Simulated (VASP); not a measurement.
BiClO:

```
CELL_PARAMETERS angstrom
3.88551 0.00000 0.00000
0.00000 3.88551 0.00000
0.00000 0.00000 7.34890
ATOMIC_POSITIONS crystal
Bi 0.00000 0.50000 0.67096
Bi 0.50000 0.00000 0.32904
Cl 0.50000 0.00000 0.85280
Cl 0.00000 0.50000 0.14720
O 0.50000 0.50000 0.50000
O 0.00000 0.00000 0.50000
```

- Program: VASP 6.6.1
- Task: relaxation of cell and atoms
- Functional: PBE
- Potentials or basis: VASP PAW PBE potentials, release 64 (Bi, Cl, O)
- Cutoff: 580 eV
- k mesh: 7 × 7 × 4
- Occupations: fermi-dirac, width 0.05 eV
- Spin: no spin polarisation

At the start: pressure 3.9 GPa; volume 18.49 Å³/atom.

Where does the relaxation end?

Over 38 steps the energy falls by 13.3 meV/atom and the volume is 20.44 Å³/atom (+10.6 %); space group P4/nmm (No. 129, to 0.05 Å).

The path:
| step | energy change (eV) | largest force (eV/Å) | pressure (GPa) | volume (Å³) |
| --- | --- | --- | --- | --- |
| 1 | 0.0000 | 0.3796 | 3.91 | 110.95 |
| 2 | -0.0093 | 0.6993 | -2.78 | 118.36 |
| 3 | -0.0483 | 0.2155 | 0.15 | 114.74 |
| 4 | -0.0523 | 0.1160 | 0.08 | 115.24 |
| 5 | -0.0552 | 0.1209 | -0.04 | 116.06 |
| 6 | -0.0593 | 0.1124 | 0.03 | 116.33 |
| 7 | -0.0677 | 0.0853 | 0.26 | 117.12 |
| 8 | -0.0687 | 0.0539 | 0.89 | 118.61 |
| 9 | -0.0709 | 0.0554 | 0.59 | 117.97 |
| 10 | -0.0731 | 0.0786 | 0.22 | 118.79 |
| 11 | -0.0741 | 0.1359 | -0.15 | 119.63 |
| 12 | -0.0759 | 0.0730 | -0.09 | 119.91 |
| 13 | -0.0775 | 0.0576 | 0.01 | 120.45 |
| 14 | -0.0775 | 0.0702 | 0.01 | 120.54 |
| 15 | -0.0781 | 0.0507 | -0.02 | 120.76 |
| 16 | -0.0786 | 0.0034 | -0.16 | 121.33 |
| 17 | -0.0789 | 0.0218 | 0.16 | 121.13 |
| 18 | -0.0790 | 0.0156 | 0.09 | 121.18 |
| 19 | -0.0792 | 0.0248 | 0.04 | 121.34 |
| 20 | -0.0792 | 0.0436 | 0.00 | 121.43 |
| 21 | -0.0794 | 0.0162 | 0.04 | 121.56 |
| 22 | -0.0795 | 0.0085 | 0.07 | 121.64 |
| 23 | -0.0795 | 0.0205 | -0.08 | 121.96 |
| 24 | -0.0795 | 0.0150 | -0.01 | 121.81 |
| 25 | -0.0795 | 0.0132 | -0.01 | 121.85 |
| 26 | -0.0796 | 0.0118 | 0.00 | 121.96 |
| 27 | -0.0796 | 0.0061 | 0.00 | 121.98 |
| 28 | -0.0796 | 0.0130 | 0.00 | 122.04 |
| 29 | -0.0797 | 0.0115 | 0.02 | 122.08 |
| 30 | -0.0797 | 0.0066 | 0.08 | 122.20 |
| 31 | -0.0797 | 0.0082 | 0.05 | 122.27 |
| 32 | -0.0797 | 0.0122 | 0.01 | 122.44 |
| 33 | -0.0797 | 0.0219 | -0.07 | 122.77 |
| 34 | -0.0797 | 0.0194 | -0.06 | 122.66 |
| 35 | -0.0797 | 0.0167 | -0.03 | 122.55 |
| 36 | -0.0798 | 0.0081 | -0.02 | 122.60 |
| 37 | -0.0798 | 0.0066 | 0.00 | 122.68 |
| 38 | -0.0798 | 0.0039 | -0.01 | 122.66 |

Final structure:
```
CELL_PARAMETERS angstrom
3.90685 0.00000 0.00000
0.00000 3.90685 0.00000
0.00000 0.00000 8.03621
ATOMIC_POSITIONS crystal
Bi 0.00000 0.50000 0.65915
Bi 0.50000 0.00000 0.34085
Cl 0.50000 0.00000 0.83148
Cl 0.00000 0.50000 0.16852
O 0.50000 0.50000 0.50000
O 0.00000 0.00000 0.50000
```

The cell as given is a measured one (18.49 Å³/atom); PBE puts the equilibrium volume +10.6 % from it, thermal expansion not counted.

Caveat: the volume moved by +11 % from the deposited cell, more than functionals usually miss.

The PBE cell relaxation behind this (6 atoms in its input) needed 8.7 min (wall time) on one MPI rank of Intel Xeon 6975P-C (Granite Rapids). Launch command: `mpirun -np 1 vasp_std > vasp.out`. The host was shared, so the time is rough.
